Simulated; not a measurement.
## SnS2 (Berndtite-2T): equation of state with PBE

Crystal: SnS2 (Berndtite-2T).

```
CELL_PARAMETERS angstrom
3.63900 0.00000 0.00000
-1.81950 3.15147 0.00000
0.00000 0.00000 5.86800
ATOMIC_POSITIONS crystal
Sn 0.00000 0.00000 0.00000
S 0.66667 0.33333 0.75000
S 0.33333 0.66667 0.25000
```

```yaml
Program: an electronic-structure code
Task: equation of state
Functional: PBE
Potentials_or_basis: built-in PAW accurate
Cutoff: 770 eV
Density_cutoff: 3080 eV
k_mesh: 8 × 8 × 5
Occupations: fermi-dirac, width 0.05 eV
Spin: no spin polarisation
```

```yaml
Equilibrium_volume: 23.65 Å³/atom
Bulk_modulus_at_fixed_shape_and_positions: 72 GPa
Pressure_derivative_of_the_bulk_modulus: 4.7
```

Energy against volume, from the lowest point:
| volume (Å³/atom) | energy (meV/atom) |
| --- | --- |
| 21.086 | 77.15 |
| 21.535 | 50.38 |
| 21.983 | 29.99 |
| 22.432 | 15.32 |
| 22.880 | 5.78 |
| 23.329 | 0.83 |
| 23.778 | 0.00 |

All runs of the series together: 32 s on 2 threads of Arm Neoverse V1 (shared host).

Caveat: the cell was scaled at fixed shape and fractional positions, which overstates the stiffness of a crystal with free parameters, most of all of layers and chains; this functional lacks dispersion, which binds the layers, so the pressure and a relaxed spacing across them are unreliable.
